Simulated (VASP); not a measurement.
Here is a VASP 6.6.1 calculation.

Contents of INCAR:

```
PREC = Accurate
ENCUT = 520
EDIFF = 1E-7
ISMEAR = 0
SIGMA = 0.1
LREAL = F
LASPH = T
NELM = 100
ALGO = Fast
ISIF = 2
LWAVE = F
LCHARG = F
GGA = PE
NBANDS = 18
```

File KPOINTS:

```
regular mesh
0
Gamma
  12 12 6
```

File POSCAR:

```
TaSe2
1.0
    3.3479384051      0.0000000000      0.0000000000
   -1.6739692026      2.9419239545     -0.0607923451
    0.0000000000     -0.1319919770      6.4442442931
Ta Se
1 2
Direct
    0.0036908569      0.0000000000      0.0000000000
    0.6818889226      0.3674686920      0.7436805907
    0.3144202206      0.6325313080      0.2563194093
```

Potentials or basis: VASP PAW PBE potentials, release 64 (Ta_pv, Se).

Launch:

```console
$ cat potpaw_PBE.64/Ta_pv/POTCAR potpaw_PBE.64/Se/POTCAR > POTCAR
$ mpirun -np 1 vasp_std > vasp.out
```

Question: Predict the band gap on the k mesh.

Answer: None (metal or under the smearing width).

Question: What does it give for the pressure?

Answer: 10.6 GPa.

Question: Estimate the largest force.

Answer: 1.818 eV/Å.

Forces on the atoms (eV/Å):
```
Ta  -0.130  0.000  0.000
Se   0.065 -1.421 -1.132
Se   0.065  1.421  1.132
```

Caveat: this functional lacks dispersion, which binds the layers, so the pressure and a relaxed spacing across them are unreliable; forces of over 1 eV/Å show positions far from the minimum, so gaps and moduli don't describe the material at rest. The run has no spin-orbit coupling, so splittings on Ta are missing.

Timing: the PBE single point behind this (3 atoms in its input) took 4 min (wall time) on one MPI rank of Intel Xeon Platinum 8375C (Ice Lake). The host was shared, so the time is rough.
